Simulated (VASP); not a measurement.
Here is a VASP 6.6.1 calculation.

INCAR

```
PREC = Accurate
ENCUT = 600
EDIFF = 1E-6
ISMEAR = -1
SIGMA = 0.05
LREAL = F
LASPH = T
NELM = 80
ALGO = Normal
ISIF = 3
LWAVE = F
LCHARG = F
GGA = RP
IBRION = 2
NSW = 60
EDIFFG = -0.02
```

The input KPOINTS:

```
Automatic mesh
0
Gamma
  8 8 5
```

POSCAR

```
CdO
1.0
    3.6438946123      0.0000000000      0.0000000000
   -1.8219473062      3.1557053030      0.0000000000
    0.0000000000      0.0000000000      5.7284941100
Cd O
2 2
Direct
    0.3333333333      0.6666666667      0.9986615200
    0.6666666667      0.3333333333      0.4986615200
    0.3333333333      0.6666666667      0.3862384800
    0.6666666667      0.3333333333      0.8862384800
```

Potentials or basis: VASP PAW PBE potentials, release 64 (Cd, O).

Launch:

```bash
$ cat potpaw_PBE.64/Cd/POTCAR potpaw_PBE.64/O/POTCAR > POTCAR
$ mpirun -np 1 vasp_std > vasp.out
```

(1) What does it give for the space group after relaxing (to 0.05 Å)?

(2) Estimate the relaxed cell.

Answers

(1) P6_3mc (No. 186).

(2) a = 3.732 Å, b = 3.732 Å, c = 5.872 Å, α = 90.00°, β = 90.00°, γ = 120.00°.

Run time: the RPBE cell relaxation behind this (4 atoms in its input) took 2.5 min (wall time) on one MPI rank of Intel Xeon Platinum 8488C (Sapphire Rapids). The host was shared with other jobs.
